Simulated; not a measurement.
**AgBr: how the settings move a relaxation**

Question: which choices in the input matter for AgBr?

The COD entry's cell or inner coordinates are ideal or old and differ from later refinements, so a difference from it is no clean test against experiment.

Method: reference: DFT, PBE, PAW with the program's default frozen-core files, scalar-relativistic.

## Step 1: The starting structure

The structure is cubic, space group Fm-3m (No. 225). The conventional cell has a = 5.740 Å, b = 5.740 Å, c = 5.740 Å, α = 90.00°, β = 90.00°, γ = 90.00°. Ag (site symmetry m-3m) is surrounded by 6 Br at 2.87 Å. Br (site symmetry m-3m) has 6 Ag at 2.87 Å as nearest neighbours.

As a file:

```
Ag Br
1.0
     0.00000    2.87015    2.87015
     2.87015    0.00000    2.87015
     2.87015    2.87015    0.00000
Ag Br
1 1
Direct
  0.00000 0.00000 0.00000
  0.50000 0.50000 0.50000
```

## Step 2: Baseline

input.yaml reads:

```yaml
crystal:
  lattice:
    - [0.0, 2.87015, 2.87015]
    - [2.87015, 0.0, 2.87015]
    - [2.87015, 2.87015, 0.0]
  atoms:
    - { symbol: Ag, position: [0.0, 0.0, 0.0] }
    - { symbol: Br, position: [0.5, 0.5, 0.5] }
kpoints:
  mp_grid: { grid: [8, 8, 8] }
scf:
  occupations: { method: fermi_dirac, width: 0.02 }
hamiltonian:
  xc: pbe
  pseudopotentials: { kind: paw }
output:
  forces: true
  stress: true
  efg: { contact_densities: true }
relax:
  f_tol: 0.005
  max_steps: 80
  cell: {}
```

Started as:

```bash
$ dft run input.yaml --threads 1 --pin off --max-ram 2048MiB --backend cpu --events-out ev --progress --plain --runs-dir out
```

## Step 3: Variant: occupations.method methfessel_paxton, occupations.width 0.15, eigensolver.kind davidson, basis.precision f64

Changes to input.yaml since step 2:

```diff
@@ -11,3 +11,4 @@
 scf:
-  occupations: { method: fermi_dirac, width: 0.02 }
+  occupations: { method: methfessel_paxton, width: 0.15 }
+  eigensolver: { kind: davidson }
 hamiltonian:
@@ -19,2 +20,6 @@
   efg: { contact_densities: true }
+  write_density: true
+  write_potential: true
+  elf: true
+  volumetric_format: npy
 relax:
@@ -23 +28,3 @@
   cell: {}
+basis:
+  precision: f64
```

What does the calculation give? Wanted: for each run, ending; energy change; pressure; gap; force.

The runs gave:

```tsv
run	ending	energy change	pressure (GPa)	gap (eV)	force (eV/Å)	cycles	time
reference	converged	0	0.0	0.69	0.00	22	6.3 s
1: occupations.method methfessel_paxton, occupations.width 0.15, eigensolver.kind davidson, basis.precision f64	converged	0.0 meV/atom (σ→0)	0.0	0.69	0.00	21	7.9 s
```

Times don't compare one to one where runs were asked for different outputs or read a saved state (see the inputs); cycles may leave out searches for a lower state.

What this shows: Changing the smearing, solver and arithmetic precision leaves the energy as it was (0.0 meV/atom).

**Sources of the measured values.**

The firmest quantities here are the spin-orbit separations in X-ray photoemission from powders, since a rigid shift of the energy scale leaves them unchanged. The Br 3d separation is about 1.1 eV in a hydrothermal powder with metallic silver at its surface [4] and about 1.2 eV in solvothermal microcrystals made from LiBr with PVP [3]. The latter also give an Ag 3d separation of 6.0 eV [3].

The absolute Br 3d₅/₂ and 3d₃/₂ binding energies differ more: 67.9 and 69.0 eV for the hydrothermal powder [4], against 66.8 and 68.0 eV for the microcrystals, referred to C 1s at 284.6 eV [3]. Charge referencing may account for much of the offset. On the same scale, the microcrystals give Ag 3d₅/₂ at 367.5 eV and 3d₃/₂ at 373.5 eV, assigned to Ag⁺ in AgBr or Ag₂O [3]. The spin-orbit labels printed in [3] are interchanged and are corrected here.

For the optical gap, an absorption edge near 470 nm in precipitated particles converts to 2.64 eV [2], close to the usual indirect gap of about 2.6 eV. Lattice vibrations lower this gap relative to a static-lattice calculation.

Two gap values are more doubtful. Diffuse reflectance of microcrystals made from KBr gives about 2.40 eV [3], which is low for AgBr. A Tauc plot of (Ahν)² for a precipitated powder gives 2.60 eV [1], but that form presumes direct transitions, which in AgBr begin far higher.

Sources

[1] "Hydrothermal and Co-Precipitation Combined with Photo-Reduced Preparation of Ag/AgBr/MgBi2O6 Composites for Visible Light Degradation Toward Organics" (2024, doi:10.3390/nano14231865)
[2] "Magnetically Separable Fe3O4/AgBr Hybrid Materials: Highly Efficient Photocatalytic Activity and Good Stability" (2015, doi:10.1186/s11671-015-0952-x)
[3] "Shape tailoring of AgBr microstructures: effect of the cations of different bromide sources and applied surfactants" (2021, doi:10.1039/d0ra09144h)
[4] "Photocatalytic degradation of 2,4-dichlorophenol using nanomaterials silver halide catalysts" (2024, doi:10.1007/s11356-024-31921-1)

Run times: of two timed runs behind this (inputs of 2 atoms), the shorter needed 6.3 s of wall time and the longer 7.9 s, on one thread of Arm Neoverse V1. The hosts were shared, so the times are rough. The program was a development build.
